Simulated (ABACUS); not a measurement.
Crystal: Zr.

```
Zr
1.0
    -1.81000    1.81000    1.81000
     1.81000   -1.81000    1.81000
     1.81000    1.81000   -1.81000
Zr
1
Direct
  0.00000 0.00000 0.00000
```

This isn't the form of Zr at room conditions, which is hcp.

| Quantity | Value |
| --- | --- |
| Program | ABACUS 3.10.1 |
| Task | relaxation of cell and atoms |
| Functional | WC |
| Potentials or basis | SG15 ONCV 1.2 PBE |
| Cutoff | 898 eV |
| Density cutoff | 3592 eV |
| Basis | plane waves |
| k mesh | 7 × 7 × 7 |
| Occupations | fermi-dirac, width 0.05 eV |
| Spin | no spin polarisation |

At the start: pressure -5.3 GPa; volume 23.72 Å³/atom.

Problem. How do energy, volume and symmetry change on relaxing?

Solution. Over 3 steps the energy falls by 30.6 meV/atom and the volume is 21.97 Å³/atom (-7.4 %); space group Im-3m (No. 229, to 0.05 Å).

The path:
```tsv
step	energy change (eV)	largest force (eV/Å)	pressure (GPa)	volume (Å³)
1	0.0000	0.0000	-5.33	23.72
2	-0.0202	0.0000	3.72	21.02
3	-0.0306	0.0000	-0.01	21.97
```

Final structure:
```cif
data_structure
_symmetry_space_group_name_H-M 'P 1'
_symmetry_Int_Tables_number 1
_cell_length_a 3.0559
_cell_length_b 3.0559
_cell_length_c 3.0559
_cell_angle_alpha 109.471
_cell_angle_beta 109.471
_cell_angle_gamma 109.471
_cell_volume 21.97
loop_
_atom_site_label
_atom_site_type_symbol
_atom_site_fract_x
_atom_site_fract_y
_atom_site_fract_z
_atom_site_occupancy
Zr1 Zr 0.00000 0.00000 0.00000 1
```

Caveat: the potentials were made for another functional, which shifts forces and pressure.

Cost: the WC cell relaxation behind this took 4 s of wall time on 4 MPI ranks of Intel Xeon Platinum 8375C (Ice Lake). The host was shared with other jobs.
